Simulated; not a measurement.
YSb: what relativity and spin–orbit coupling change

```
Y Sb
1.0
     0.00000    3.09500    3.09500
     3.09500    0.00000    3.09500
     3.09500    3.09500    0.00000
Y Sb
1 1
Cartesian
  3.0950 3.0950 3.0950
  0.0000 0.0000 0.0000
```

Atoms are numbered in the order listed.

The conventional cell has a = 6.190 Å, b = 6.190 Å, c = 6.190 Å, α = 90.00°, β = 90.00°, γ = 90.00°. Around Y (atom 1) lie 6 Sb at 3.10 Å. Around Sb (atom 2) lie 6 Y at 3.10 Å.

The cell is COD entry 1537612, as deposited and not checked against the literature; nothing was relaxed. It differs from other determinations.

One fixed cell is solved with PBE by full-potential LAPW under different relativistic treatments. Pressure is positive in compression.

Settings: a Γ-centred 11×11×11 k mesh, Fermi–Dirac smearing of 0.03 eV, basis error target 1 meV/atom, no spin polarisation.

| setting | P (GPa) |
| --- | --- |
| scalar-relativistic | 0.41 |
| non-relativistic | ? |
| with spin–orbit coupling | ? |
| scalar-relativistic, point nuclei | 0.41 |

Problem. Give the missing entry: row "non-relativistic", column "P (GPa)".

Solution. 1.35.

Problem. What belongs in the row "with spin–orbit coupling", column "P (GPa)"?

Solution. 0.37.

Timing: 4 timed runs behind this (inputs of 2 atoms) needed 18 s to 3 min of wall time each, on one thread of Arm Neoverse V1 or Arm Neoverse V2. Launch command: `dft run input.yaml --threads 1 --pin off --max-ram 2048MiB --backend cpu --events-out ev --progress --plain --runs-dir out`. The hosts were shared with other jobs. The program was a development build.
